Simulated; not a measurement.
# MgSe (P6_3mc): volume and gaps against pressure

```
Mg Se
1.0
     4.22224    0.00000    0.00000
    -2.11112    3.65657    0.00000
     0.00000    0.00000    6.81361
Mg Se
2 2
Direct
  0.66667 0.33333 0.49813
  0.33333 0.66667 0.99813
  0.66667 0.33333 0.87687
  0.33333 0.66667 0.37687
```

This is the zero-pressure cell under r²SCAN. Cell and atoms are relaxed by PAW (default files of the program, cutoff 500 eV, stress met within about 0.05 GPa) at each pressure, in this structure whether or not another phase would take over; P is the pressure reached, less that of this cell. Levels come from r²SCAN, PAW on the program's default frozen-core files (fitted under PBE), scalar-relativistic; k mesh 6×6×4, fixed occupations, cutoff 500 eV. Conduction levels are in eV over the valence top (at Γ), at fixed fractional wave vectors.

```tsv
P (GPa)	V/V₀	c/a	Γ	L (oblique)	M ⊥ z	A ∥ z
-1.99	1.0450	1.6156	3.155	4.555	4.710	4.666
0.00	1.0000	1.6137	3.353	4.602	4.724	4.854
1.99	0.9635	1.6113	3.523	4.634	4.727	5.009
4.00	0.9322	1.6077	3.673	4.654	4.715	5.138
7.00	?	?	?	?	?	?
10.01	0.8608	1.5899	4.019	4.662	4.618	5.392
```

**Question.** Fit the third-order Birch-Murnaghan equation to the rows shown.

**Answer.** With f = [(V₀/V)^(2/3) − 1]/2, the normalised pressure F = P/[3f(1 + 2f)^(5/2)] is 49.5 GPa at f = -0.0144, 49.6 GPa at f = 0.0126, 49.6 GPa at f = 0.0239, 49.4 GPa at f = 0.0526. The line F = B₀[1 + (3/2)(B′ − 4)f] gives B₀ = 49.5 GPa and B′ = 4.0.

**Question.** What are the volume deformation potentials and pressure coefficients of these levels at zero pressure?

**Answer.** 

```csv
level,dE/dlnV (eV),dE/dP = −(dE/dlnV)/B₀ (meV/GPa),mean slope up to 2.0 GPa (meV/GPa)
Γ,-4.56,92.0,85.7
L (oblique),-0.96,19.4,16.0
M ⊥ z,-0.21,4.2,1.0
A ∥ z,-4.24,85.7,77.8
```

dE/dlnV is the slope of a cubic fit in ln V at V₀. The last column is read from two rows and shows how the slope bends with pressure.

**Question.** Fill the row at 7.00 GPa.

**Answer.** The fits give V/V₀ = 0.8933 and Γ = 3.862 eV. Computed: V/V₀ = 0.8933, c/a = 1.6015, Γ = 3.867, L (oblique) = 4.670, M ⊥ z = 4.686, A ∥ z = 5.293.

Limits of these numbers: the structure is a database entry and needn't be the stable phase; no other phase was computed; many crystals of this kind change structure within this range, and rows or crossings beyond such a change describe a metastable lattice; frozen-core PAW files fitted under PBE, their cores solved anew for the functional of the run; no spin-orbit coupling on heavy atoms; semilocal gaps are low, and the spacing of valleys can be off by tenths of an eV; levels are read at fixed fractional k, so an edge that moves off these points is missed.

Run times: 12 timed runs behind this (inputs of 4 atoms) took 7.3 s to 2.3 min of wall time each (median 14 s), on one thread of Arm Neoverse V1 or Intel Xeon 6975P-C (Granite Rapids). Launch command: `dft run input.yaml --threads 1 --pin off --max-ram 3072MiB --backend cpu --events-out ev --progress --plain --runs-dir out`. The hosts were shared with other jobs. The program was a development build.
